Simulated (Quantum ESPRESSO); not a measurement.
# HBr under changes of volume

One of the cells (23.744 Å³/atom); the others are scaled copies at fixed shape and fractional positions:

```
Br H
1.0
     0.00000    2.82000    3.03150
     2.77750    0.00000    3.03150
     2.77750    2.82000    0.00000
Br H
1 1
Direct
  0.50000 0.50000 0.50000
  0.00000 0.00000 0.00000
```

```yaml
Program: Quantum ESPRESSO 7.5
Functional: PBE
Potentials_or_basis: SSSP 1.3 efficiency PBE
Cutoff: 816 eV
Density_cutoff: 6531 eV
k_mesh: 8 × 8 × 8
Occupations: fermi-dirac, width 0.05 eV
Spin: no spin polarisation
```

| volume (Å³/atom) | energy over the lowest point (meV/atom) | pressure (GPa) |
| --- | --- | --- |
| 22.320 | 0.00 | -7.1 |
| 22.795 | 21.08 | -7.1 |
| 23.269 | 42.10 | -7.1 |
| 23.744 | 63.02 | -7.1 |
| 24.219 | 83.79 | -7.0 |
| 24.694 | 104.39 | -6.9 |
| 25.169 | ? | ? |

What does the run at 25.169 Å³/atom give?

Energy over the lowest point 124.79 meV/atom; pressure -6.9 GPa.

Worked out: A Birch-Murnaghan fit of order 3 (a polynomial in V^(-2/3)) to the other rows has no minimum within the range. It gives 124.76 meV/atom at 25.169 Å³/atom, against the run's 124.79, and -dE/dV = -6.8 GPa, against -6.9.

Energies are extrapolated to zero smearing.

Time and hardware: 6 timed runs behind this (PBE single point; inputs of 2 atoms) took 41 to 44 s of wall time each (median 43 s), on one thread of Arm Neoverse V1. Launch command: `OMP_NUM_THREADS=1 pw.x -in pw.in > pw.out`. The hosts were shared with other jobs.
